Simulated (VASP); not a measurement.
Write the native input for VASP 6.6.1 that does the following.

```
Task                               : single point
Functional                         : HSE(alpha, omega)
Potentials or basis                : VASP PAW PBE potentials, release 64 (Ti_sv, Si)
Cutoff                             : 520 eV
k mesh                             : 4 × 5 × 5
Occupations                        : fermi-dirac, width 0.05 eV
Spin                               : no spin polarisation
Screening parameter                : 0.6
Grid for exact exchange (PRECFOCK) : Fast
Further INCAR settings             : ALGO = Normal; EDIFF = 1e-06
```

The system is TiSi.

```
Ti Si
1.0
     3.79895    0.00000    0.00000
     0.00000    1.80670    2.13948
     0.00000   -1.80670    2.13948
Ti Si
1 1
Direct
  0.00000 0.04484 0.04484
  0.50000 0.55666 0.55666
```

The cell comes from a database or a generator and needn't be the stable form of this composition.

One way to write it, as run:

POSCAR

```
TiSi
1.0
    3.7989490000      0.0000000000      0.0000000000
    0.0000000000      1.8066970000      2.1394810000
    0.0000000000     -1.8066970000      2.1394810000
Ti Si
1 1
Direct
    0.0000000000      0.0448360000      0.0448360000
    0.5000000000      0.5566640000      0.5566640000
```

INCAR.step1

```
PREC = Accurate ; ENCUT = 520
EDIFF = 1E-5 ; ISMEAR = -1
SIGMA = 0.05 ; LREAL = F
LASPH = T ; NELM = 100
ALGO = Normal ; ISIF = 2
LWAVE = T ; GGA = PE
```

INCAR.step2

```
PREC = Accurate ; ENCUT = 520
EDIFF = 1E-6 ; ISMEAR = -1
SIGMA = 0.05 ; LREAL = F
LASPH = T ; NELM = 100
ALGO = Normal ; ISIF = 2
LWAVE = F ; LCHARG = F
GGA = PE ; LHFCALC = T
HFSCREEN = 0.6 ; AEXX = 0.25
PRECFOCK = Fast ; ISTART = 1
```

KPOINTS

```
regular mesh
0
Gamma
  4 5 5
```

Potentials or basis: VASP PAW PBE potentials, release 64 (Ti_sv, Si).

Launch:

```console
$ cat potpaw_PBE.64/Ti_sv/POTCAR potpaw_PBE.64/Si/POTCAR > POTCAR
$ cp INCAR.step1 INCAR
$ mpirun -np 1 vasp_std > vasp.out
$ cp INCAR.step2 INCAR
$ mpirun -np 1 vasp_std > vasp.out
```

Results of the run:

```yaml
Pressure: -0.9 GPa
Largest_force: 0.035 eV/Å
Band_gap_on_the_k_mesh: none (metal or under the smearing width)
```

Caveat: the k mesh is coarse (spacing up to 0.46 Å⁻¹), so the values aren't converged, least of all with exact exchange; the PAW data sets were made with another functional, which shifts forces and pressure a little.

Wall time 7.5 min on 1 thread of Intel(R) Xeon(R) Platinum 8375C CPU @ 2.90GHz (Ice Lake) (shared host), peak memory 0.25 GiB.
